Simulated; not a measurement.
## SiS2 with Ta replacing Si: gradients before and after relaxing the atoms

Start: a supercell of SiS2 (space group I-42d) built from a structure deposited in the COD, with all atoms left at the host's positions.

Space group P-4 (No. 81); a = 7.6650, c = 8.7180 Å.

| site | Wyckoff | site symmetry | x | y | z |
| --- | --- | --- | --- | --- | --- |
| Ta | 1a | -4.. | 0.0000 | 0.0000 | 0.0000 |
| Si2 | 2g | 2.. | 0.5000 | 0.0000 | 0.5000 |
| Si4 | 1c | -4.. | 0.5000 | 0.5000 | 0.0000 |
| Si5 | 4h | 1 | 0.2500 | 0.2500 | 0.2500 |
| S9 | 4h | 1 | 0.2386 | 0.0114 | 0.1250 |
| S10 | 4h | 1 | 0.7386 | 0.0114 | 0.6250 |
| S11 | 4h | 1 | 0.2386 | 0.5114 | 0.6250 |
| S12 | 4h | 1 | 0.7386 | 0.5114 | 0.1250 |

One atom of each set is listed; the run and its k-mesh use a cell of 24 atoms with edges of 8.72, 7.67, 11.61 Å.

The numbers come from a DFT calculation (PBE, plane waves and PAW, scalar-relativistic, 420 eV cutoff, Γ-centred 3×3×3 k-points, Fermi–Dirac smearing 0.01 eV, cell charge +1).

The largest force at the start is 4.2 eV/Å. Relaxing the ions at fixed cell moves them by 0.166 Å at most (atom 18, S) and 0.093 Å rms. End positions:

Ta (0.0000, 0.0000, 0.0000)
Si2 (0.5000, 0.0000, 0.5047)
Si4 (0.5000, 0.5000, 0.0000)
Si5 (0.2584, 0.2558, 0.2581)
S9 (0.2590, 0.0118, 0.1313)
S10 (0.7426, 0.0118, 0.6274)
S11 (0.2433, 0.5029, 0.6167)
S12 (0.7394, 0.5099, 0.1263)

```tsv
site	moved (Å)	first shell before	first shell after	V_zz before (10²¹ V/m²)	η before
Ta	0.000	4 S at 2.13 Å	4 S at 2.29 Å	9.30	0.00
Si2	0.041	4 S at 2.13 Å	4 S at 2.14–2.15 Å	0.62	0.45
Si4	0.000	4 S at 2.13 Å	4 S at 2.14 Å	0.69	0.00
Si5	0.105	4 S at 2.13 Å	4 S at 2.13–2.17 Å	1.41	0.56
S9	0.166	1 Ta at 2.13 Å, 1 Si at 2.13 Å, angle 109°	1 Si at 2.17 Å, 1 Ta at 2.29 Å, angle 107°	10.25	0.36
S10	0.037	2 Si at 2.13 Å, angle 109°	2 Si at 2.14–2.15 Å, angle 106°	-13.59	0.86
S11	0.104	2 Si at 2.13 Å, angle 109°	2 Si at 2.13–2.14 Å, angle 107°	-13.40	0.82
S12	0.017	2 Si at 2.13 Å, angle 109°	2 Si at 2.13–2.14 Å, angle 108°	-13.30	0.83
```

Problem. How do the gradients change?

Solution. 

```json
{"site": "Ta", "V_zz after": "13.03", "η after": "0.00", "change of V_zz": "+3.73"}
{"site": "Si2", "V_zz after": "0.91", "η after": "0.32", "change of V_zz": "+0.29"}
{"site": "Si4", "V_zz after": "0.58", "η after": "0.00", "change of V_zz": "-0.11"}
{"site": "Si5", "V_zz after": "1.76", "η after": "0.54", "change of V_zz": "+0.35"}
{"site": "S9", "V_zz after": "9.29", "η after": "0.21", "change of V_zz": "-0.96"}
{"site": "S10", "V_zz after": "-13.98", "η after": "0.74", "change of V_zz": "-0.39"}
{"site": "S11", "V_zz after": "-13.61", "η after": "0.77", "change of V_zz": "-0.21"}
{"site": "S12", "V_zz after": "-13.54", "η after": "0.78", "change of V_zz": "-0.24"}
```

The largest change of V_zz is on Ta, from 9.30 to 13.03. In per cent, |V_zz| changes by +40 on Ta, -16 to +47 on Si, -9 to +3 on S (all sites that start above 0.5). Where |V_zz| stays above 0.1, η moves most on S9, from 0.36 to 0.21. The host's own positions weren't relaxed first, so part of the change far from the defect can be the host's relaxation.

The defect repeats with the cell of 24 atoms, so it feels its images: sites between two images don't show the values beside a lone defect, and zeros or small values of η there can come from the images' arrangement. S and Si carry a gradient in the pure host already, so the values there aren't the defect's effect alone. A uniform background compensates the cell's charge. Without spin–orbit coupling the gradients at and beside Ta can be off by some per cent, at some sites by more. With these PAW files V_zz is typically within 2 to 3 % of all-electron values, but misses above 10 % occur on Ta.
Before: The cell keeps the host's lattice, where the PBE pressure is 8 GPa (in a charged cell this depends on the convention for the mean potential). The neighbours have not yet relaxed around the defect (largest force 4.2 eV/Å), so the values at and beside it are those of a strained start, not of the defect in a real crystal.
After: The relaxation keeps the site symmetry -4 of the start, so the impurity can't leave its site; a start off the site could end lower.

Timing: of two timed runs behind this (inputs of 24 atoms), the shorter took 41 s of wall time and the longer 1.7 min, on one thread of Arm Neoverse V2. Launch command: `dft run input.yaml --threads 1 --pin off --max-ram 2560MiB --backend cpu --events-out ev --progress --plain --runs-dir out`. The machines were shared, and the program was a development build.
